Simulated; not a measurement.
**SiRu: the effect of Hubbard term**

SiRu:

```xyz
2
Lattice="2.9161 0.0000 0.0000 0.0000 2.9161 0.0000 0.0000 0.0000 2.9161" Properties=species:S:1:pos:R:3 pbc="T T T"
Ru    0.0000    0.0000    0.0000
Si    1.4581    1.4581    1.4581
```

The cell comes from a database or a generator and needn't be the stable form of this composition.

Alike in all runs:

| Item | Value |
| --- | --- |
| Program | unnamed code |
| Task | density of states |
| Functional | PBEsol |
| Potentials or basis | all-electron LAPW, scalar-relativistic |
| Cutoff | 250 eV (chosen from the basis error) |
| Basis error allowed | 0.001 eV/atom |
| k mesh | 9 × 9 × 9 |
| Occupations | fermi-dirac, width 0.05 eV |
| Spin | no spin polarisation |

| Hubbard term | pressure (GPa) |
| --- | --- |
| none | -1.4 |
| Ru d U = 2 eV | -3.2 |
| Ru d U = 4 eV | ? |
| Ru d U = 6 eV | -6.3 |
| Ru d U = 8 eV | -7.6 |

**Question.** What does the run with Hubbard term Ru d U = 4 eV give?

**Answer.** Pressure -4.8 GPa.

Worked out: A parabola through the other rows of the pressure, of slope -0.775 GPa per eV there, gives -4.8 GPa, against the run's -4.8.

Caveats: U is the effective U less J, on atomic orbitals that reach past the spheres (some runs); U without spin polarisation on a metal has little footing (some runs); the U is typed as a test and isn't derived for this compound (some runs).

Run times: 5 timed runs behind this (inputs of 2 atoms) took 7.1 to 9.8 s of wall time each (median 9.5 s), on one thread of Arm Neoverse V1. Launch command: `dft run input.yaml --threads 1 --pin off --max-ram 3072MiB --backend cpu --events-out ev --progress --plain --runs-dir out`. The hosts were shared with other jobs. The program was a development build.
